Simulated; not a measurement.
Runs of the program on In3SbTe2. It takes space group P-3m1 (No. 164, trigonal). Conventional cell: a = 4.428 Å, b = 4.428 Å, c = 10.756 Å, α = 90.00°, β = 90.00°, γ = 120.00°. Around Te (site symmetry 3m) lie 6 In at 3.15 Å. Sb (site symmetry -3m) has 6 In at 3.06 Å as nearest neighbours. Around In (site symmetry 3m) lie 3 Sb at 3.06 Å and 3 Te at 3.15 Å. In (site symmetry -3m) is surrounded by 6 Te at 3.15 Å. The cell comes from a database or a generator and needn't be the stable form of this composition.

| level | pressure (GPa) | largest force (eV/Å) |
| --- | --- | --- |
| PBEsol | -2.9 | 0.15 |
| LDA | (b) | 0.15 |
| r2SCAN | -1.6 | (a) |
| PBE | -0.3 | 0.14 |

Alike in all rows: task band structure; potentials or basis all-electron LAPW, scalar-relativistic; no spin polarisation; cell as given; k mesh 7 × 7 × 3; cutoff (eV) 188; smearing fermi-dirac 0.05 eV; basis error allowed 0.002 eV/atom.

**Question.** Fill in the values left out.

**Answer.** (a) 0.21; (b) -4.1.

Wall times with 6 atoms in the input: PBEsol band structure, 9.8 s; LDA band structure, 9.8 s; PBE band structure, 9.9 s; r2SCAN band structure, 12 s. They ran on 4 threads of Intel Xeon 6975P-C (Granite Rapids). This isn't a like-for-like benchmark. The hosts were shared, and the program was a development build.
